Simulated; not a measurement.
# GdTlSe₂ (R-3m): spiral energies by the generalised Bloch theorem

```xyz
4
Lattice="2.1078 1.2169 7.7253 -2.1078 1.2169 7.7253 0.0000 -2.4339 7.7253" Properties=species:S:1:pos:R:3 pbc="T T T"
Gd    0.0000    0.0000   11.5879
Tl    0.0000    0.0000    0.0000
Se    0.0000    0.0000   17.7220
Se    0.0000    0.0000    5.4538
```

Geometry: a structure from the Materials Project; nothing is relaxed.

Settings: PBE, 6×6×6 k mesh, Fermi–Dirac smearing of 0.05 eV. PAW means the program on its default frozen-core files. Site moments are integrated in spheres about the atoms. Start moments (μB): Gd1 -6.9.

Flat spirals without spin–orbit coupling: moments start in the xy plane and turn about z by q·R from cell to cell, and their directions inside a cell are free. q runs from Γ to L = (0.500, 0.000, 0.000) in reciprocal cell vectors. Energies count from each method's run at q = 0. Each q is a vector of the k mesh, and the mesh is shifted by q/2 where needed, so that both spin components are sampled on the same points as at q = 0. In the program a GGA is taken by the program's default for non-collinear spins.

```tsv
fraction of Γ–L	q (1/Å)	ΔF PAW (meV/cell)	largest moment, PAW (μB)
0.000	0.000	0.0	6.90
0.333	0.290	-2.2	6.90
0.667	0.581	-5.1	6.90
1.000	0.871	-6.4	6.90
```

The lowest point lies at 1.000 of the way, 6.4 meV/cell under q = 0, so the antiferromagnetic state at the zone boundary wins along this line.

Without U a semilocal functional puts the f levels too near the Fermi level, which can change moments and the order of magnetic states; site and cell moments are spin moments. Spin–orbit coupling is left out although heavy atoms are present. With open f shells a run can end in a state that isn't the lowest. These are results for the start and cell typed. The real compound can order otherwise, in a larger cell, or not at all, since semilocal functionals at zero temperature often overstate magnetism.

Timing: 4 timed runs behind this (inputs of 4 atoms) took 2.4 to 6.5 min of wall time each, on 2 threads of Arm Neoverse V2. Launch command: `dft run input.yaml --threads 2 --pin off --max-ram 6144MiB --backend cpu --events-out ev --progress --plain --runs-dir out`. The hosts were shared, and the program was a development build.
